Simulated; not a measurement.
**LaAg**

```
CELL_PARAMETERS angstrom
3.80799 0.00000 0.00000
0.00000 3.80799 0.00000
0.00000 0.00000 3.81828
ATOMIC_POSITIONS crystal
La 0.50000 0.50000 0.50000
Ag 0.00000 0.00000 0.00000
```

Atoms are numbered in the order listed.

Structure from Materials Project entry mp-1948 (possibly hypothetical), not relaxed further.

No spin–orbit coupling, which matters for the heavy atoms here.

All numbers are computed: DFT, PBEsol, all-electron LAPW, scalar-relativistic; DFT, PBEsol, PAW with the program's default frozen-core files, scalar-relativistic.

For LAPW: a Γ-centred 10×10×10 k mesh, Fermi–Dirac smearing of 0.05 eV, basis error target 1 meV/atom, no spin polarisation. PAW takes a cutoff of 420 eV at this cell (files made with PBE, cores remade for this functional). The runs share mesh, smearing and spin set-up. Values come from LAPW unless marked.

* Pressure at this cell: -2.41 GPa
* Density of states at the Fermi level (0.2 eV bin): 2.03 states/eV per cell
* Volume per atom: 27.68 Å³

Question: Band gap: what does the calculation give?

Answer: none: bands cross the Fermi level, a metal.

Question: Predict this quantity. Löwdin charges (with 0.12 e of the cell spilling out of the atomic basis, so their sizes and signs hang on that basis).

Answer: La1 -0.23, Ag2 0.35 e.

Question: Bader charges (from the PAW run): what does the calculation give?

Answer: La1 +1.20, Ag2 -1.20 e.

Time and hardware: of two timed runs behind this (inputs of 2 atoms), the shorter took 19 s of wall time and the longer 39 s, on one thread (processor not recorded). The program was a development build.
